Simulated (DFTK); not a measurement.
ScS:

```
CELL_PARAMETERS angstrom
0.00000 2.58300 2.58300
2.58300 0.00000 2.58300
2.58300 2.58300 0.00000
ATOMIC_POSITIONS crystal
Sc 0.50000 0.50000 0.50000
S 0.00000 0.00000 0.00000
```

Base run:

```yaml
Program: DFTK 0.8.2
Functional: PBE
Potentials_or_basis: dojo.nc.sr.pbe.v0_4_1.standard.upf (PBE)
Cutoff: 1061 eV
k_mesh: 9 × 9 × 9
Occupations: fermi-dirac, width 0.05 eV
Spin: no spin polarisation
```

Its results: band gap on the k mesh none (metal or under the smearing width); pressure 3.1 GPa.

**Question.** The run is repeated on the same cell with these changes: functional from PBE to LDA; potentials or basis from dojo.nc.sr.pbe.v0_4_1.standard.upf (PBE) to dojo.nc.sr.lda.v0_4_1.stringent.upf (LDA). What comes out?

**Answer.** Band gap on the k mesh none (metal or under the smearing width); pressure -4.4 GPa.

Time and hardware: of two timed runs behind this (inputs of 2 atoms), the shorter took 73 s of wall time and the longer 2.5 min, on one thread of AMD EPYC 9R45 (Zen 5) or Intel Xeon Platinum 8488C (Sapphire Rapids). The hosts were shared with other jobs, which can slow a run.
